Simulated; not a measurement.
## Y3SbO7, one structure, two calculations

Cell: a Materials Project structure (computed, not necessarily an observed phase), taken as it stands.

Space group Cmcm (No. 63); a = 7.4196, b = 10.4971, c = 7.4575 Å.

```
site  Wyckoff  site symmetry       x       y       z
  Y1       4b          2/m..  0.5000  0.0000  0.0000
  Y3       8g            ..m  0.7343  0.7345  0.7500
  Sb       4a          2/m..  0.0000  0.0000  0.0000
  O9       4c            m2m  0.5000  0.8626  0.7500
 O11       4c            m2m  0.5000  0.1300  0.7500
 O13       4c            m2m  0.5000  0.5680  0.7500
 O15      16h              1  0.1962  0.1244  0.0300
```

One atom of each set is listed; the run and its k-mesh use a cell of 22 atoms with edges of 6.43, 6.43, 7.46 Å.

First run. Method: Kohn–Sham DFT, PBE, plane waves and PAW, scalar-relativistic, 420 eV cutoff, Γ-centred 4×4×3 k-points, Fermi–Dirac smearing 0.02 eV.

```json
{"site": "Y1", "V_zz (10²¹ V/m²)": "-10.58", "η": "0.94"}
{"site": "Y3", "V_zz (10²¹ V/m²)": "-8.13", "η": "0.75"}
{"site": "Sb", "V_zz (10²¹ V/m²)": "12.87", "η": "0.32"}
{"site": "O9", "V_zz (10²¹ V/m²)": "-2.73", "η": "0.68"}
{"site": "O11", "V_zz (10²¹ V/m²)": "0.71", "η": "0.75"}
{"site": "O13", "V_zz (10²¹ V/m²)": "-7.00", "η": "0.96"}
{"site": "O15", "V_zz (10²¹ V/m²)": "7.67", "η": "0.17"}
```

Second run. The same atoms and settings, except that the functional is LDA.

**Question.** What does the second run give?

**Answer.** 

```csv
site,V_zz,η,change of V_zz
Y1,-10.62,0.95,-0.04
Y3,-8.24,0.73,-0.11
Sb,12.76,0.32,-0.11
O9,-2.75,0.72,-0.02
O11,0.69,0.90,-0.02
O13,-6.93,0.95,+0.07
O15,7.61,0.17,-0.06
```

The largest change of V_zz is on Sb, from 12.87 to 12.76. In per cent, |V_zz| changes by 0 to +1 on Y, -1 on Sb, -2 to +1 on O (all sites that start above 0.5). Where |V_zz| stays above 0.1, η moves most on O11, from 0.75 to 0.90.

Without spin–orbit coupling (the program notes it for Sb and Y) the gradients can shift by some per cent, and by up to a factor of two, as the program warns.
For the first run: The largest force is 0.4 eV/Å, so the atoms aren't at the calculated equilibrium and relaxing them would move these values. With these PAW files V_zz is typically within 2 to 3 % of all-electron values, but misses above 10 % occur on Sb.
For the second run: At this cell the LDA pressure is -6 GPa, so with LDA the cell would shrink if it were relaxed. The largest force is 0.3 eV/Å, so the atoms aren't at the calculated equilibrium and relaxing them would move these values.

Timing: of two timed runs behind this (inputs of 22 atoms), the shorter took 30 s of wall time and the longer 35 s, on one thread of AMD EPYC 9R14 (Zen 4). Launch command: `dft run input.yaml --threads 1 --pin off --max-ram 2560MiB --backend cpu --events-out ev --progress --plain --runs-dir out`. The hosts were shared, and the program was a development build.
